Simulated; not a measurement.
A run of the program is set up as follows.

input.yaml

```yaml
crystal:
  lattice:
    - [2.7106652673, 1.5650033217, 4.3284811391]
    - [-2.7106652673, 1.5650033217, 4.3284811391]
    - [0.0, -3.1300066435, 4.3284811391]
  atoms:
    - { symbol: La, position: [0.75, 0.75, 0.75] }
    - { symbol: La, position: [0.25, 0.25, 0.25] }
    - { symbol: Co, position: [0.5, 0.5, 0.5], spin: 2.0 }
    - { symbol: Co, position: [0.0, 0.0, 0.0], spin: 2.0 }
    - { symbol: O, position: [0.69785, 0.25, 0.80215] }
    - { symbol: O, position: [0.25, 0.80215, 0.69785] }
    - { symbol: O, position: [0.80215, 0.69785, 0.25] }
    - { symbol: O, position: [0.30215, 0.75, 0.19785] }
    - { symbol: O, position: [0.75, 0.19785, 0.30215] }
    - { symbol: O, position: [0.19785, 0.30215, 0.75] }
hamiltonian:
  xc: pbe
  pseudopotentials: { kind: paw }
magnetization:
  spin_polarized: true
kpoints:
  mp_grid: { grid: [6, 6, 6] }
scf:
  occupations: { method: fermi_dirac, width: 0.05 }
basis:
  ecutwfc: "600 eV"
output:
  forces: true
  stress: true
  eigenvalues: true
  write_density: true
  write_potential: true
  elf: true
  volumetric_format: npy
```

Potentials or basis: built-in PAW.

Command:

```sh
$ dft run input.yaml --threads 2 --pin off --max-ram 5120MiB --backend cpu --events-out ev --progress --plain --runs-dir out
```

**Question.** Estimate the absolute moment.

**Answer.** 0.85 μB per cell.

**Question.** What does it give for the band gap on the k mesh?

**Answer.** None (metal or under the smearing width).

**Question.** What does it give for the pressure?

**Answer.** 4.2 GPa.

Forces in eV/Å, atoms in the order of the input:
```
La  -0.003  0.005  0.000
La   0.003 -0.005  0.000
Co   0.000  0.000  0.000
Co   0.000  0.000  0.000
O   -0.090 -0.149  0.006
O   -0.095  0.165  0.000
O    0.175  0.003 -0.006
O    0.090  0.149 -0.006
O    0.095 -0.165  0.000
O   -0.175 -0.003  0.006
```

Caveat: semilocal functionals often make such compounds metallic where correlation or magnetic order opens a gap, which also shifts bond lengths; the starting moments weren't kept. With open d or f shells a metallic result of PBE can be an artefact of self-interaction; +U or a hybrid may open a gap.

The PBE single point behind this (10 atoms in its input) needed 6.9 min of wall time on 2 threads of AMD EPYC 7B13 (Zen 3), with a peak memory of 3.4 GiB. The host was shared with other jobs. The program was a development build.
